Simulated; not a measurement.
# KCuSe: frozen-core PAW against all-electron methods

```
K Cu Se
1.0
     4.18000    0.00000    0.00000
    -2.09000    3.61999    0.00000
     0.00000    0.00000    9.54000
K Cu Se
2 2 2
Direct
  0.00000 0.00000 0.00000
  0.00000 0.00000 0.50000
  0.33333 0.66667 0.75000
  0.66667 0.33333 0.25000
  0.33333 0.66667 0.25000
  0.66667 0.33333 0.75000
```

Atom numbers follow the list: K1, K2, Cu3, Cu4, Se5, Se6.

The cell is COD entry 7221372, as deposited and not checked against the literature; nothing was relaxed.

All numbers are computed: DFT, PBE, PAW with the program's default frozen-core files, scalar-relativistic; DFT, PBE, all-electron LAPW, scalar-relativistic.

For PAW: a Γ-centred 8×8×3 k mesh, Fermi–Dirac smearing of 0.03 eV, cutoff 420 eV, no spin polarisation. LAPW targets a basis error of 1 meV/atom. The runs share mesh, smearing and spin set-up. Plane-wave (PAW) pressures include the program's estimate of the Pulay term.

Stress and pressure are positive in compression.

Levels count from the top of the valence band.

PAW results:

| quantity | PAW |
| --- | --- |
| pressure (GPa) | 1.21 |
| stress xx (GPa) | 0.99 |
| stress zz (GPa) | 1.64 |
| band gap (eV) | 0.246 |
| highest filled level at L (eV) | -1.384 |
| lowest empty level at L (eV) | 1.838 |
| highest filled level at A (eV) | -0.058 |
| lowest empty level at A (eV) | 0.836 |

What does LAPW (all electrons) give for the same quantities?


| quantity | LAPW |
| --- | --- |
| pressure (GPa) | 1.22 |
| stress xx (GPa) | 1.01 |
| stress zz (GPa) | 1.64 |
| band gap (eV) | 0.248 |
| highest filled level at L (eV) | -1.381 |
| lowest empty level at L (eV) | 1.840 |
| highest filled level at A (eV) | -0.057 |
| lowest empty level at A (eV) | 0.837 |

Of two timed runs behind this (inputs of 6 atoms), the shorter took 16 s of wall time and the longer 25 s, on 2 threads (processor not recorded). The program was a development build.
